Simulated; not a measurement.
Structure from Materials Project entry mp-2667 (possibly hypothetical), not relaxed further.

An input for CsAu and the output that it gave: DFT, LDA, all-electron PAW with datasets made for the crystal, scalar-relativistic.

```yaml
crystal:
  lattice:
    - [4.28285436, 0.0, 0.0]
    - [0.0, 4.28285436, 0.0]
    - [0.0, 0.0, 4.28285436]
  atoms:
    - { symbol: Cs, position: [0.0, 0.0, 0.0] }
    - { symbol: Au, position: [0.5, 0.5, 0.5] }
kpoints:
  mp_grid: { grid: [7, 7, 7] }
  band_path:
    path:
      - [0.0, 0.0, 0.0]
      - [0.0, 0.5, 0.0]
      - [0.5, 0.5, 0.0]
      - [0.0, 0.0, 0.0]
      - [0.5, 0.5, 0.5]
      - [0.0, 0.5, 0.0]
      - [0.5, 0.5, 0.5]
      - [0.5, 0.5, 0.0]
    npoints: 8
scf:
  occupations: { method: fermi_dirac, width: 0.02 }
hamiltonian:
  xc: lda
  pseudopotentials: { kind: all_electron, datasets: crystal }
output:
  forces: true
  stress: true
  eigenvalues: true
  efg: { contact_densities: true }
```

What the program printed:

```
hamiltonian.pseudopotentials.datasets: crystal makes datasets for this crystal and solves the spheres of its atoms anew in each pass: cutoff 240.0 eV, the density's 960.0 eV; for an error of 0.50 meV an atom under PBE, 1.0 meV for the cell; an energy difference from a run of another recipe may be off by several times the error for the cell, under r2SCAN by more, where some 0.1 meV an atom stays at smaller errors; Cs in spheres of 1.376 Å, 9 of its electrons in bands; Au in spheres of 1.376 Å, 11 of its electrons in bands, 8 on its site; only band paths and densities of states list, in semicore columns, the levels of the semicore shells that are solved separately: 5s of Au, 5p of Au
Cs, Au: output.efg is read without spin–orbit coupling, which moves field gradients at and beside such atoms by some per cent and up to a factor of two; PAW files take it under magnetization.noncollinear and magnetization.spin_orbit
Engine: dft
Pseudopotentials: kind: all_electron
Pseudopotential: Cs, paw, valence charge 9, recommended cutoff 240 eV (normal), Koelling and Harmon's equation, gaussian nucleus
Pseudopotential: Au, paw, valence charge 19, recommended cutoff 240 eV (normal), Koelling and Harmon's equation, gaussian nucleus
Functional definition: SPW92
  exchange = slater_x
  correlation = pw_c
Crystal: 2 atoms, lattice volume = 78.560 Å³
Basis set: ecut = 240 eV, 691 PW (Γ)
Bands: 14, of which v1, the nominal top of the filled ones, is band 10 counted from 1 (9 counted from 0)
Symmetry: 48 space group operations
Space group: Pm-3m (ITA 221), of the structure as read, at distance tolerance 4.3e-5 Å
k-points: 20 of 343
Non-local potential: Cs, projectors of the file, l = 0: 2, l = 1: 1, l = 2: 2, l = 3: 2
Non-local potential: Au, projectors of the file, l = 0: 1, l = 1: 1, l = 2: 2
PAW form: soft (Blöchl's): semilocal exchange-correlation on the pseudo side does not see the compensation charge
PAW one-centre angular grid: Cs, 194 points (default); XC on its mesh's 1853 points in the sphere
PAW one-centre angular grid: Au, 590 points (default); XC on its mesh's 1815 points in the sphere
Initial density: superposition of atomic densities (neutral atoms: chi_scale 0, normalization atom)
Initial wavefunctions: pseudopotential atomic-orbital guess
Functional: x = slater, c = lda
iter 1 solved again at ethr=3.41e-3 eV; its pass at ethr=1.00e-1 eV (dr2=6.81e-1 eV) is discarded
SCF iter   1: F=—  HF=-728661.007437 eV  |F-HF|=—  |Δ(HF+E_count)|=         —  Δρ=3.04e-2  dr2=6.56e-1  ethr=3.41e-3  ⟨swp⟩=3.5  Hψ=1631  notcnv=0
preconditioner: auto → Resta (q_TF=auto, 2.172 Å⁻¹)  ε∞=6.1  [insulator: Δε(μ)=1.736 eV  Ē_g=7.846 eV  σ=0.020 eV  W_gap=1.00  n_scr=18 (ndim 8)  ℏωp=17.8 eV  f_vac=0.001  D(μ)=0.00/eV (n_scr^D=0)  ε∞_Penn≈6.1]
SCF iter   2: F=—  HF=-728660.884994 eV  |F-HF|=—  |Δ(HF+E_count)|=   1.22e-1  Δρ=1.46e-2  dr2=1.75e-1  ethr=3.28e-3  ⟨swp⟩=2.1  Hψ=562  notcnv=0
iter 3 solved again at ethr=4.91e-5 eV; its pass at ethr=8.76e-4 eV (dr2=9.82e-3 eV) is discarded
SCF iter   3: F=—  HF=-728660.804963 eV  |F-HF|=—  |Δ(HF+E_count)|=   8.00e-2  Δρ=2.25e-3  dr2=1.04e-2  ethr=4.91e-5  ⟨swp⟩=3.1  Hψ=1391  notcnv=0  defer=2
SCF iter   4: F=—  HF=-728660.803287 eV  |F-HF|=—  |Δ(HF+E_count)|=   1.68e-3  Δρ=1.35e-3  dr2=3.60e-3  ethr=4.91e-5  ⟨swp⟩=3.1  Hψ=638  notcnv=0  defer=2
SCF iter   5: F=—  HF=-728660.802351 eV  |F-HF|=—  |Δ(HF+E_count)|=   9.36e-4  Δρ=8.87e-4  dr2=7.10e-4  ethr=1.80e-5  ⟨swp⟩=3.4  Hψ=850  notcnv=0  defer=1
SCF iter   6: F=—  HF=-728660.802337 eV  |F-HF|=—  |Δ(HF+E_count)|=   1.42e-5  Δρ=1.13e-4  dr2=1.35e-5  ethr=3.55e-6  ⟨swp⟩=3.0  Hψ=577  notcnv=0  defer=1
SCF iter   7: F=—  HF=-728660.802335 eV  |F-HF|=—  |Δ(HF+E_count)|=   1.46e-6  Δρ=4.78e-5  dr2=2.24e-6  ethr=6.76e-8  ⟨swp⟩=3.0  Hψ=551  notcnv=0  defer=1
SCF iter   8: F=—  HF=-728660.802335 eV  |F-HF|=—  |Δ(HF+E_count)|=   1.51e-7  Δρ=1.33e-5  dr2=1.85e-7  ethr=1.12e-8  ⟨swp⟩=3.0  Hψ=608  notcnv=0  defer=1
SCF iter   9: F=-728660.802335 eV  HF=-728660.802335 eV  |F-HF|=9.31e-10  |Δ(HF+E_count)|=   9.78e-9  Δρ=2.71e-6  dr2=5.47e-9  ethr=9.23e-10  ⟨swp⟩=3.0  Hψ=612  notcnv=0  defer=1
SCF 1 converged in 9 iterations: F = -728660.802336 eV  dr2 = 5.47e-9
  Residual-converged pass: ⟨swp⟩=4.0  Hψ=807  notcnv=0  max |occ|·‖R‖ = 4.9e-6 eV (tolerance 5.3e-6 eV)  dr2=5.46e-9  dr2_onsite=2.10e-9  max |Δocc| = 0.0e0
  greatest PAW one-centre occupation: 0.917 electrons in one spin orbital (limit 2), on the Cs atom at site 0 (counted from 0), in its partial waves of l = 0
NSCF: frozen V_eff on 57 k-points
SCF converged after 9 iterations
Free energy (F): -728660.802336 eV
Harris-Foulkes:  -728660.802336 eV  (|F-HF|=9.31e-10)
Internal energy: -728660.802336 eV  (E = F + TS)
E sigma→0 (E₀):  -728660.802336 eV
Past the cutoff: the bands carry plane waves up to 1.75 times it, of which those up to 1.5 times it add -0.000504 eV an atom, each by itself; the spheres take 0.000662 eV an atom off the energy for waves past 1.75 times it
By the cutoff:   a pressure is off by up to 0.007 GPa (1.2 times the spheres' own share and the shells' term, over an atom's volume, and 0.004 GPa: a bound that held against runs at twice the plane waves)
Past the cutoffs: a stress includes 0.0012 GPa for waves and charges beyond them, in addition to the slope of what the spheres take
In the spheres:  the bands' charges fall short by 5.8e-6 e at most (sound up to 1e-3), those of shells solved beside the bands by 3.8e-7 e (sound up to 5e-4)
Fermi energy:    9.455305 eV
--- Per-component energies (eV) ---
  The terms above E_closure are by the made datasets' own strengths, without shells solved beside the bands.
--- Forces (eV/Å), atoms counted from 1 ---
  atom   1  Cs    -0.00000000    -0.00000000     0.00000000
  atom   2  Au     0.00000000     0.00000000    -0.00000000
  max |Σ_I F_I| component: 1.32e-29 eV/Å
--- Stress (GPa, compression-positive) ---
       -2.306569      -0.000000       0.000000
       -0.000000      -2.306569       0.000000
        0.000000      -0.000000      -2.306569
  P = ⅓ Tr σ = -2.3066 GPa (-23.066 kbar)
  It holds what live shells' own plane waves past their cutoff add
--- PAW observables at the nuclei: V_zz in 10²¹ V/m², potentials from the cell's mean, atoms counted from 1 ---
  atom   1  Cs V_zz =    +0.000000   η = 0.0000   by run symmetry: forbidden
            electrostatic potential = -9371.290130 V   contact ρ = 1892905.040848 e/Å³
  atom   2  Au V_zz =    +0.000000   η = 0.0000   by run symmetry: forbidden
            electrostatic potential = -16442.694650 V   contact ρ = 13020959.254733 e/Å³
--- Band table (eV; the first three rows and the last of 20) ---
  k-point 0: bands = ["-12.2926", "1.2081", "1.2081", "1.2081", "6.0457", "6.6713", "6.6713", "7.0743", "7.0743", "7.0743", "13.0898", "13.0898"]
  k-point 1: bands = ["-12.2830", "1.0278", "1.2172", "1.2172", "6.3303", "6.6892", "6.7527", "7.0765", "7.0765", "7.0800", "12.8977", "13.0871"]
  k-point 2: bands = ["-12.2612", "0.6692", "1.2377", "1.2377", "6.7301", "6.8785", "7.0833", "7.0833", "7.0929", "7.1014", "11.6351", "13.0806"]
  k-point 19: bands = ["-12.1555", "0.7051", "0.7059", "0.7059", "7.0201", "7.0786", "7.0786", "7.2650", "7.2650", "8.6443", "10.8598", "10.8598"]
```

The run behind this (2 atoms in its input) took 12 s of wall time on one thread (processor not recorded). The program was a development build.
